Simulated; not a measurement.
Debugging cell relaxations under several functionals of TlIO₃, space group Pm-3m (the DFT code, driven from Python).

Run as a notebook:

```python
from dataclasses import dataclass

import dft as az
import numpy as np
```

```python
@dataclass(frozen=True)
class Settings:
    kgrid: tuple[int, ...] = (4, 4, 4)
    occupations: str = 'fixed'
```

```python
cfg = Settings()
```

```python
def edges_and_angles(cell):
    cell = np.asarray(cell)
    a, b, c = np.linalg.norm(cell, axis=1)
    cosines = cell[1] @ cell[2] / (b * c), cell[0] @ cell[2] / (a * c), cell[0] @ cell[1] / (a * b)
    return (a, b, c, *np.degrees(np.arccos(cosines)))
```

```python
xtal = (
    az.Lattice.of((4.249667, 0.0, 0.0), (0.0, 4.249667, 0.0), (0.0, 0.0, 4.249667))
    .atom('Tl', (0.0, 0.0, 0.0))
    .atom('I', (0.5, 0.5, 0.5))
    .atom('O', (0.5, 0.0, 0.5))
    .atom('O', (0.5, 0.5, 0.0))
    .atom('O', (0.0, 0.5, 0.5))
)

xtal.resolved().sites[-1]
```

    Site(symbol='O', position=(0.0, 0.5, 0.5), moment=None, axis=None, held=None, saved=None)

```python
base = xtal.calculation().kpoints(*cfg.kgrid, center='gamma').occupations(cfg.occupations).relax(cell=True)
```

```python
levels = [('lda', 'none'), ('pbesol', 'none'), ('pbesol', 'd3bj')]
print('level            a       b       c    alpha   beta  gamma  V/atom  steps')
for name, dispersion in levels:
    seen = []
    run = base.functional(name, dispersion=dispersion).session().plan()
    out = run.execute(on_event=lambda e: seen.append(e) if e['event'] == 'relax_step' else None)
    cell = out.lattice.cell_ang
    label = name if dispersion == 'none' else f'{name}+{dispersion}'
    print('{:13s} {:7.4f} {:7.4f} {:7.4f} {:6.2f} {:6.2f} {:6.2f}'.format(label, *edges_and_angles(cell)), f'{abs(np.linalg.det(cell)) / len(out.lattice.sites):7.3f} {len(seen):5d}')
```

    level            a       b       c    alpha   beta  gamma  V/atom  steps
    DeckWarning: basis.ecutwfc = 420 eV, auto-derived from the records' recommended cutoffs: set by Tl (normal level)
    RunWarning: iter 1: σ=0 fill of 24 bands saw a band overlap (occupied 9.1714 eV > unoccupied 8.5340 eV) — on an unconverged iterate often a transient of an unconverged empty band; one that stands at [...]
    RunWarning: a fill by count may have filled part of one level: at k-index 9 the highest filled band, 9.768148 eV, and the lowest empty band, 9.768148 eV, stand 3.553e-15 eV apart, within the solve's [...]
    RunWarning: the bands overlap at the fill by count (24 filled at each k-point of a channel): the highest filled level, 10.272708 eV at k-index 5, stands 0.5046 eV over the lowest empty one, 9.768148 [...]
    lda            4.1633  4.1633  4.1633  90.00  90.00  90.00  14.433     7
    pbesol         4.2037  4.2037  4.2037  90.00  90.00  90.00  14.857     7
    pbesol+d3bj    4.1781  4.1781  4.1781  90.00  90.00  90.00  14.587     7

No error stopped it. What is wrong with the input all the same?

The fault: fixed occupations, though the bands overlap at this level of theory. Mended:

```diff
--- before
+++ after
@@
     kgrid: tuple[int, ...] = (4, 4, 4)
-    occupations: str = 'fixed'
+    occupations: str = 'fermi_dirac'
+    smearing_width: float = 0.1
 
@@
 # %%
-base = xtal.calculation().kpoints(*cfg.kgrid, center='gamma').occupations(cfg.occupations).relax(cell=True)
+base = (
+    xtal.calculation()
+    .kpoints(*cfg.kgrid, center='gamma')
+    .occupations(cfg.occupations, width=cfg.smearing_width)
+    .relax(cell=True)
+)
```

Notebook, run cell by cell (the value of a cell's last expression is shown):

(earlier cells as before)

**Cell 2**
```python
@dataclass(frozen=True)
class Settings:
    kgrid: tuple[int, ...] = (4, 4, 4)
    occupations: str = 'fermi_dirac'
    smearing_width: float = 0.1
```

**Cell 3**
```python
cfg = Settings()
```

**Cell 4**
```python
def edges_and_angles(cell):
    cell = np.asarray(cell)
    a, b, c = np.linalg.norm(cell, axis=1)
    cosines = cell[1] @ cell[2] / (b * c), cell[0] @ cell[2] / (a * c), cell[0] @ cell[1] / (a * b)
    return (a, b, c, *np.degrees(np.arccos(cosines)))
```

**Cell 5**
```python
xtal = (
    az.Lattice.of((4.249667, 0.0, 0.0), (0.0, 4.249667, 0.0), (0.0, 0.0, 4.249667))
    .atom('Tl', (0.0, 0.0, 0.0))
    .atom('I', (0.5, 0.5, 0.5))
    .atom('O', (0.5, 0.0, 0.5))
    .atom('O', (0.5, 0.5, 0.0))
    .atom('O', (0.0, 0.5, 0.5))
)

xtal.resolved().sites[-1]
```
Output:
```text
Site(symbol='O', position=(0.0, 0.5, 0.5), moment=None, axis=None, held=None, saved=None)
```

**Cell 6**
```python
base = (
    xtal.calculation()
    .kpoints(*cfg.kgrid, center='gamma')
    .occupations(cfg.occupations, width=cfg.smearing_width)
    .relax(cell=True)
)
```

**Cell 7**
```python
levels = [('lda', 'none'), ('pbesol', 'none'), ('pbesol', 'd3bj')]
print('level            a       b       c    alpha   beta  gamma  V/atom  steps')
for name, dispersion in levels:
    seen = []
    run = base.functional(name, dispersion=dispersion).session().plan()
    out = run.execute(on_event=lambda e: seen.append(e) if e['event'] == 'relax_step' else None)
    cell = out.lattice.cell_ang
    label = name if dispersion == 'none' else f'{name}+{dispersion}'
    print('{:13s} {:7.4f} {:7.4f} {:7.4f} {:6.2f} {:6.2f} {:6.2f}'.format(label, *edges_and_angles(cell)), f'{abs(np.linalg.det(cell)) / len(out.lattice.sites):7.3f} {len(seen):5d}')
```
Output:
```text
level            a       b       c    alpha   beta  gamma  V/atom  steps
DeckWarning: basis.ecutwfc = 420 eV, auto-derived from the records' recommended cutoffs: set by Tl (normal level)
lda            4.1630  4.1630  4.1630  90.00  90.00  90.00  14.430     7
pbesol         4.2035  4.2035  4.2035  90.00  90.00  90.00  14.855     7
pbesol+d3bj    4.1777  4.1777  4.1777  90.00  90.00  90.00  14.583     7
```

Caveats:
- Forces vanish by symmetry, so the ions can't move, and the end may be a saddle.
- Dispersion corrections can be off by several per cent in the lattices of metals, and by several GPa in the pressure at a fixed cell.
- The mesh is modest for a metal, so energies can be off by several to tens of meV an atom and pressures by half a GPa or more; differences at equal mesh fare better.
- Spin-orbit coupling, which matters for elements this heavy, is left out.
- The structure comes from a database of computed cells and needn't be a stable or known phase.
- Warnings are shown shortened and without file and line.
- The whole script took 24 s on 1 thread of Arm Neoverse V2 (shared host), peak memory 0.44 GiB.

(Lines on the test bed's own set-up are left out of the output.)
